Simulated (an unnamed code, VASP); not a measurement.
# Cross-check of Ga16As15HC (C-H pair in GaAs) between VASP and the unnamed code, part 2 of 2

One calculation is typed for both programs; each brings its own data sets. How far apart do they land? The cell is taken from a series of runs on this material, whose earlier steps may have relaxed, scaled, displaced or heated it; both programs get it as it stands.

VASP 6.6.1 and the unnamed code.

So far. Step 2 (VASP: single point, HSE06): The run ends at a pressure of -1.58 GPa, with forces up to 31 eV/Å.

In doubt: the hybrid run may have settled on a false gap or state, so the values of those runs are not to be relied on; a hybrid run on one k-point, which bears on gaps, levels and energies.

## (3) the unnamed code: single point, HSE06

Level of this step: the unnamed code beside VASP: Kohn-Sham DFT, plane waves, HSE06 (unnamed code).

The unnamed code runs on its default PAW (the set named soft_2) files.

The same cell, functional, mesh and smearing now go to the unnamed code.

input.yaml

```yaml
crystal:
  lattice:
    - [-5.74481616, 5.74481616, -5.74481616]
    - [5.74481616, 5.74481616, 5.74481616]
    - [5.74481616, -5.74481616, -5.74481616]
  atoms:
    - { symbol: Ga, position: [0.004411161, -0.000810056, -0.000880573] }
    - { symbol: Ga, position: [-0.0036031, 0.246448263, 0.751871641] }
    - { symbol: Ga, position: [0.058907146, 0.499676613, 0.499604614] }
    - { symbol: Ga, position: [-0.00359462, 0.75194457, 0.246379652] }
    - { symbol: Ga, position: [0.249627898, 0.005171618, 0.752841215] }
    - { symbol: Ga, position: [0.253526945, 0.24808811, 0.499608844] }
    - { symbol: Ga, position: [0.253514065, 0.499673558, 0.248008766] }
    - { symbol: Ga, position: [0.249633315, 0.752914553, 0.005098034] }
    - { symbol: Ga, position: [0.504899828, 0.000166688, 0.499606831] }
    - { symbol: Ga, position: [0.523624016, 0.287103981, 0.287037382] }
    - { symbol: Ga, position: [0.504902179, 0.499679325, 0.000103009] }
    - { symbol: Ga, position: [0.505119928, 0.751265509, 0.751197811] }
    - { symbol: Ga, position: [0.744142667, -0.005819962, 0.247346834] }
    - { symbol: Ga, position: [0.74413346, 0.247409329, -0.005889822] }
    - { symbol: Ga, position: [0.736194457, 0.49968082, 0.71217484] }
    - { symbol: Ga, position: [0.7361892, 0.712245222, 0.499607447] }
    - { symbol: As, position: [-0.008849969, -0.011852074, 0.742076838] }
    - { symbol: As, position: [0.000111998, 0.242883772, 0.499609339] }
    - { symbol: As, position: [9.8234e-05, 0.499675702, 0.242812628] }
    - { symbol: As, position: [-0.008846924, 0.742145801, -0.011925594] }
    - { symbol: As, position: [0.252049449, -0.001745362, 0.499608273] }
    - { symbol: As, position: [0.251173179, 0.251004733, 0.25093295] }
    - { symbol: As, position: [0.252048241, 0.49968029, -0.001818893] }
    - { symbol: As, position: [0.256909467, 0.756473994, 0.756400468] }
    - { symbol: As, position: [0.502692316, 0.011208576, 0.253609627] }
    - { symbol: As, position: [0.502682863, 0.253674516, 0.011133159] }
    - { symbol: As, position: [0.499850621, 0.499678474, 0.748288419] }
    - { symbol: As, position: [0.499839796, 0.748348039, 0.499601566] }
    - { symbol: As, position: [0.753473959, 0.001099606, 0.001032045] }
    - { symbol: As, position: [0.748684345, 0.257211529, 0.745608183] }
    - { symbol: C, position: [0.715432537, 0.499678998, 0.499611839] }
    - { symbol: As, position: [0.748690427, 0.745675656, 0.257139326] }
    - { symbol: H, position: [0.792321706, 0.499681632, 0.499613528] }
basis:
  ecutwfc: 420
  xc_grid: 2
hamiltonian:
  xc: hse06
kpoints:
  mp_grid: { grid: [1, 1, 1] }
scf:
  occupations: { method: fermi_dirac, width: 0.01 }
  max_iter: 120
output:
  forces: true
checkpoint:
  read: "../relax.run"
```

Command:

```sh
$ dft run input.yaml --threads 4 --pin off --max-ram 7536MiB --backend cpu --events-out ev --progress --plain --runs-dir out
```

Numbers of over 12 decimals in the logs are rounded to 6 here.

The program printed:

```text
Warning: at least one further symmetry operation maps every atom of the structure, as the run holds it, onto an atom to within 1.35e-5 (fractional), and is not used: to satisfy it, and what else the atoms miss by up to 2.00e-5, twice crystal.symmetry.tolerance (1.0e-5), an atom would have to move by the tolerance or more, and atoms are only ever moved by less. The run uses 1 unitary operations. The run imposes no operation that its atoms and lattice do not hold. Figures that only the operations left out would make equal are not made equal, and some can differ by far more than the structure misses those operations by: [rest of the remark cut]
Warning: checkpoint.read: the run can stay near the saved state's solution: 2 site(s) moved relative to the saved geometry (max |Δs| = 3.069e-2 fractional); the SCF starts from the saved state under `checkpoint.density_extrapolation: transplant`, in force with no word given; its orbitals are not used off its sites. A run without `checkpoint.read` takes nothing of the state. A lower free energy from it at the same positions (and U, V and field ramp, if any) shows a solution that this start missed, and an equal or higher one rules none out (checkpoint.read, Limitations, in the input reference)
exact exchange: scf.exx.singularity resolves to wigner_seitz, which cuts the screened interaction at the faces of the exchange supercell's Wigner-Seitz cell, so that each pair interacts once, at the shortest of its separations (the periodic images that this leaves out come, for a point-like exchange hole, to about 0.011 eV on a filled level). The cut falls within the interaction's reach, and what an exchange supercel [...]
Engine: dft, aarch64-unknown-linux-gnu
Pseudopotentials: kind: paw
Pseudopotential: Ga, paw, valence charge 13, recommended cutoff 420 eV (normal), Ga.paw
Pseudopotential: As, paw, valence charge 15, recommended cutoff 420 eV (normal), As.paw
Pseudopotential: C, paw, valence charge 4, recommended cutoff 420 eV (normal), C.paw
Pseudopotential: H, paw, valence charge 1, recommended cutoff 420 eV (normal), H.paw
Functional definition: HSE06
  parameter a = 0.25
  parameter omega = 0.11/bohr
  exchange = pbe_x - a*pbe_x_sr(omega) + a*exact_x_sr(omega)
  correlation = pbe_c
Crystal: 33 atoms, lattice volume = 758.383 Å³
Basis set: ecut = 420 eV, 14771 PW (Γ), exchange–correlation on 144×144×144 points (8 copies of the dense FFT grid, shifted against one another)
Bands: 263, of which v1, the nominal top of the filled ones, is band 219 counted from 1 (218 counted from 0)
Symmetry: 1 space group operations
Space group: P1 (ITA 1), of the structure as read, at distance tolerance 9.1e-5 Å
k-points: 1
Non-local potential: Ga, projectors of the file, l = 0: 2, l = 1: 2, l = 2: 3, l = 3: 1
Non-local potential: As, projectors of the file, l = 0: 2, l = 1: 2, l = 2: 3, l = 3: 1
Non-local potential: C, projectors of the file, l = 0: 2, l = 1: 2, l = 2: 1
Non-local potential: H, projectors of the file, l = 0: 2, l = 1: 1
PAW form: soft (Blöchl's): semilocal exchange-correlation on the pseudo side does not see the compensation charge
PAW frozen core: Ga, regenerated for the run's functional, and the local potential with it (the file was generated under x = pbe(κ = 0.804, μ = 0.219515), c = pbe(β = 0.066725))
PAW frozen core: As, regenerated for the run's functional, and the local potential with it (the file was generated under x = pbe(κ = 0.804, μ = 0.219515), c = pbe(β = 0.066725))
[...]
preconditioner: auto → none  [insulator: Δε(μ)=1.009 eV  Ē_g=17.031 eV  σ=0.010 eV  W_gap=1.00  n_scr=200 (ndim 8)  ℏωp=22.9 eV  f_vac=0.105  D(μ)=0.00/eV (n_scr^D=0)]
SCF iter   2: F=—  HF=-133665.022406 eV  |F-HF|=—  |Δ(HF+E_count)|=   3.14e-1  Δρ=2.89e-3  dr2=4.61e-2  ethr=1.93e-9  ⟨swp⟩=6.0  Hψ=1342  notcnv=0
SCF iter   3: F=—  HF=-133665.182630 eV  |F-HF|=—  |Δ(HF+E_count)|=   1.60e-1  Δρ=3.06e-3  dr2=4.05e-2  ethr=1.93e-9  ⟨swp⟩=6.0  Hψ=1302  notcnv=0
SCF iter   4: F=—  HF=-133665.176504 eV  |F-HF|=—  |Δ(HF+E_count)|=   6.13e-3  Δρ=9.23e-4  dr2=6.19e-3  ethr=1.93e-9  ⟨swp⟩=5.0  Hψ=1185  notcnv=0
SCF iter   5: F=—  HF=-133665.176225 eV  |F-HF|=—  |Δ(HF+E_count)|=   2.80e-4  Δρ=2.73e-4  dr2=2.52e-3  ethr=1.93e-9  ⟨swp⟩=5.0  Hψ=1090  notcnv=0
SCF iter   6: F=—  HF=-133665.179732 eV  |F-HF|=—  |Δ(HF+E_count)|=   3.51e-3  Δρ=2.56e-4  dr2=4.31e-4  ethr=1.93e-9  ⟨swp⟩=7.0  Hψ=1160  notcnv=0
SCF iter   7: F=-133665.179551 eV  HF=-133665.179570 eV  |F-HF|=1.87e-5  |Δ(HF+E_count)|=   1.63e-4  Δρ=5.97e-5  dr2=5.39e-5  ethr=1.93e-9  ⟨swp⟩=4.0  Hψ=914  notcnv=0
SCF 2 stopped early in 7 iterations: F = -133665.179551 eV  dr2 = 5.39e-5
  Residual-converged pass: ⟨swp⟩=3.0  Hψ=488  notcnv=0  max |occ|·‖R‖ = 6.4e-6 eV (tolerance 6.7e-6 eV)  dr2=5.39e-5  dr2_onsite=1.85e-6  max |Δocc| = 0.0e0
  greatest PAW one-centre occupation: 0.999 electrons in one spin orbital (limit 2), on the As atom at site 17 (counted from 0), in its partial waves of l = 2
hybrid outer 1: dexx = +1.855e-1 eV, tail = 8.47e-4 eV
Exchange kernel: α = 0.2500, screened, ω = 0.2079 Å⁻¹, Wigner–Seitz truncation, v(0) = 871.2260 eV·Å³, q-mesh 1×1×1, nearest image of the exchange supercell L = 9.95 Å, pair-density grid 40×40×40, without the augmentation charges, whose exchange is taken in its separable form (sized by the pseudopotential files, 60×60×60 at the most)
Frozen-core exchange: fock
SCF iter   1: F=—  HF=-133665.180152 eV  |F-HF|=—  |Δ(HF+E_count)|=         —  Δρ=7.13e-5  dr2=7.76e-5  ethr=9.67e-7  ⟨swp⟩=11.0  Hψ=719  notcnv=0
preconditioner: auto → none  [insulator: Δε(μ)=1.086 eV  Ē_g=16.861 eV  σ=0.010 eV  W_gap=1.00  n_scr=200 (ndim 8)  ℏωp=22.9 eV  f_vac=0.104  D(μ)=0.00/eV (n_scr^D=0)]
SCF iter   2: F=—  HF=-133665.180154 eV  |F-HF|=—  |Δ(HF+E_count)|=   1.82e-6  Δρ=3.31e-5  dr2=9.81e-6  ethr=1.31e-8  ⟨swp⟩=4.0  Hψ=819  notcnv=0
SCF iter   3: F=—  HF=-133665.180173 eV  |F-HF|=—  |Δ(HF+E_count)|=   1.90e-5  Δρ=2.28e-5  dr2=5.22e-6  ethr=1.31e-9  ⟨swp⟩=5.0  Hψ=787  notcnv=0  defer=17
SCF iter   4: F=—  HF=-133665.180172 eV  |F-HF|=—  |Δ(HF+E_count)|=   1.21e-6  Δρ=4.40e-6  dr2=4.34e-7  ethr=1.03e-9  ⟨swp⟩=4.0  Hψ=588  notcnv=0  defer=9
SCF iter   5: F=—  HF=-133665.180172 eV  |F-HF|=—  |Δ(HF+E_count)|=   5.34e-7  Δρ=3.91e-6  dr2=1.95e-7  ethr=6.88e-11  ⟨swp⟩=5.0  Hψ=703  notcnv=0  defer=21
SCF iter   6: F=-133665.180172 eV  HF=-133665.180172 eV  |F-HF|=1.43e-8  |Δ(HF+E_count)|=   8.99e-8  Δρ=1.21e-6  dr2=2.27e-8  ethr=3.51e-11  ⟨swp⟩=4.0  Hψ=725  notcnv=0  defer=17
SCF 3 converged in 6 iterations: F = -133665.180172 eV  dr2 = 2.27e-8
  Residual-converged pass: ⟨swp⟩=3.0  Hψ=497  notcnv=0  max |occ|·‖R‖ = 3.2e-6 eV (tolerance 3.5e-6 eV)  dr2=2.26e-8  dr2_onsite=1.02e-8  max |Δocc| = 0.0e0
  greatest PAW one-centre occupation: 0.999 electrons in one spin orbital (limit 2), on the As atom at site 23 (counted from 0), in its partial waves of l = 2
hybrid outer 2: dexx = +2.430e-5 eV, tail = 4.22e-7 eV, Δε = 5.57e-3 eV (about 1.78e-4 eV left of the loop's levels), ΔF = 1.04e-2 eV/Å (tail 1.79e-3)
WARN: the filled states extend beyond the cell (their overlap across the Brillouin zone is 0.374, against 0 in a metal and nearly 1 for localised states). With one k-point a hybrid's gap, moments and forces can then be wrong. Use a denser k-mesh, or a larger cell for a defect
hybrid SCF converged: 2 outer / 13 inner (+10 warm-up), last move |dexx| = 2.43e-5 eV, tail = 4.22e-7 eV
Stability not checked: this state was not tested for a lower state beside it, because the functional holds exact exchange (a hybrid, or Hartree-Fock), whose exchange loop this test does not read (fock_operator; see scf.lower_state_search)
Free energy (F): -133665.180171 eV
Frozen-core exchange: fock
Harris-Foulkes:  -133665.180171 eV  (|F-HF|=1.43e-8)
Internal energy: -133665.180171 eV  (E = F + TS)
E sigma→0 (E₀):  -133665.180171 eV
Fermi energy:    7.412123 eV
--- Per-component energies (eV) ---
  E_band       = -6227.082928
  E_kinetic    = 3473.763407
  E_local      = -62816.594216  (includes V_loc(G=0)·N_el)
  E_nonlocal   = -3204.593167
  E_hartree    = 31460.265506
  E_xc         = -1880.610187
  E_vxc        = -1738.278034  (∫ρ·V_xc dr)
  E_exx        = -1697.936325  (= α·E_x^exact, valence–valence)
  E_paw        = -58265.138985  (= ΣΔE_a)
  E_vpaw       = -1466.038654  (= ΣTr[D̂ρ^β])
  E_aug_tail   = -0.004180  (compensation charges beyond the density's cutoff)
  E_ewald      = -40724.707100
  E_core_change = -9.624939  (= ΣΔE_core)
  E_smearing   = -0.000000  (= −TS)
  E_closure    = 0.000015  (closes the sum)
  Σ components = -133665.180171   (vs F -133665.180171, Δ=2.91e-11)
--- Forces (eV/Å), atoms counted from 1 ---
  atom   1  Ga    -0.00765689     0.00287146    -0.00298736
  atom   2  Ga     0.00469949    -0.00688282    -0.01184549
  atom   3  Ga     0.01298839    -0.01290273     0.01252571
  atom   4  Ga     0.00459883     0.01178693     0.00716730
  atom   5  Ga     0.00681528     0.01186521     0.00501643
  atom   6  Ga    -0.00979543     0.02747306    -0.00990010
  atom   7  Ga    -0.00972950     0.00989954    -0.02745852
  atom   8  Ga     0.00704539    -0.00499630    -0.01195296
  atom   9  Ga    -0.00285762     0.00759195    -0.00298486
  atom  10  Ga     0.11290746     0.03219843    -0.03198166
  atom  11  Ga    -0.00306438     0.00290977    -0.00745894
  atom  12  Ga    -0.02733892     0.00991269    -0.00973719
  atom  13  Ga    -0.01169926    -0.00692565     0.00490153
  atom  14  Ga    -0.01174823    -0.00475755     0.00709117
  atom  15  Ga    -0.03158000     0.03146951     0.11245579
  atom  16  Ga    -0.03189883    -0.11266987    -0.03185099
  atom  17  As     0.01077669    -0.00145683    -0.00407237
  atom  18  As     0.04799321     0.02240031     0.04807109
  atom  19  As     0.04760580    -0.04765913    -0.02250351
  atom  20  As     0.01094197     0.00423641     0.00128765
  atom  21  As    -0.00039364    -0.01229566    -0.00055751
  atom  22  As     0.00136911    -0.00562686     0.00556792
  atom  23  As    -0.00033534     0.00037575     0.01228086
  atom  24  As    -0.02246183    -0.04812834     0.04817272
  atom  25  As     0.00150665    -0.01098553    -0.00383282
  atom  26  As     0.00179352     0.00386329     0.01063487
  atom  27  As     0.00539237    -0.00556527     0.00153065
  atom  28  As     0.00555200    -0.00139048     0.00547161
  atom  29  As     0.01234179     0.00048125    -0.00042212
  atom  30  As    -0.00412983    -0.01095898     0.00146369
  atom  31  C     17.50393859   -17.50539117    17.50551896
  atom  32  As    -0.00377490    -0.00162998     0.01086258
  atom  33  H    -17.61820418    17.61931698   -17.61880611
  max |Σ_I F_I| component: 1.67e-3 eV/Å
--- Band table (eV) ---
  k-point 0: bands = [... 215 lower, 5.9678, 6.7455, 6.8651, 6.8651, 7.9522]
  guard bands above this table: 43 of the run's 263 bands. The solve was not asked for them (output.publish_guard_bands: true or output.eigenvalues: true publishes all)
```

It took 89 s on 4 threads of Arm Neoverse V1, shared host; peak memory 1.8 GiB.

## (4) Differences

Known differences besides the potentials themselves: exact exchange at q = 0 is treated differently, which shows on coarse meshes; VASP keeps PBE cores, the unnamed code makes them for the functional; the data sets hold 438 valence electrons in the unnamed code (on its default PAW (the set named soft_2) files) and 288 in VASP; the cutoff is 420 eV in the unnamed code and 520 eV in VASP (PREC = Accurate, projectors in real space); VASP takes a coarser grid for exact exchange (PRECFOCK = Fast). Total energies have different zeros and are not compared.

The two programs side by side:

```tsv
quantity	unnamed code	VASP	difference
gap on the k mesh (eV)	1.087	1.111	-0.024
```

Forces on 8 of the 33 atoms, those with the largest forces and the largest differences (eV/Å; atoms numbered as in POSCAR):

```tsv
atom	unnamed code x, y, z	VASP x, y, z
Ga10	0.113, 0.032, -0.032	0.113, 0.025, -0.025
Ga15	-0.032, 0.031, 0.112	-0.022, 0.024, 0.110
Ga16	-0.032, -0.113, -0.032	-0.022, -0.111, -0.024
As18	0.048, 0.022, 0.048	0.045, 0.025, 0.046
As24	-0.022, -0.048, 0.048	-0.025, -0.045, 0.046
As27	0.005, -0.006, 0.002	-0.006, 0.001, 0.012
C32	17.504, -17.505, 17.506	17.763, -17.765, 17.765
H33	-17.618, 17.619, -17.619	-17.880, 17.882, -17.882
```

The forces differ by 64 meV/Å r.m.s., which is 1.5 % of the r.m.s. force of 4.388 eV/Å (both taken over all components). A gap on the mesh is an upper bound, since the band edges may lie between its points.

## (5) What came out

| Property | Result |
| --- | --- |
| r.m.s. force difference (single point, HSE06) | 1.5 % of the r.m.s. force |

The r.m.s. force difference is 1.5 % of the r.m.s. force (single point, HSE06), within the 3 % picked in this series as the mark of a large difference. The data sets hold unlike numbers of valence electrons (438 in the unnamed code and 288 in VASP), so part of the differences may come from the potentials. Such differences can come from data sets, numerical settings and the points named under the comparisons, not from the functional's error against experiment.

[Lines on the potential files, build, host, timing and source positions are cut from VASP's logs without a mark.]

[Logs are printed without paths, hosts, clocks, repeated set-up lines and the standing remarks that a program may print on its own settings, such as how far it seeks lower states.]

[Hosts, paths, dates, database ids (printed as entryN), source tags and the programs' standing remarks are cut or masked in the printed files.]

[VASP runs that did not converge can be left out without a line of their own.]
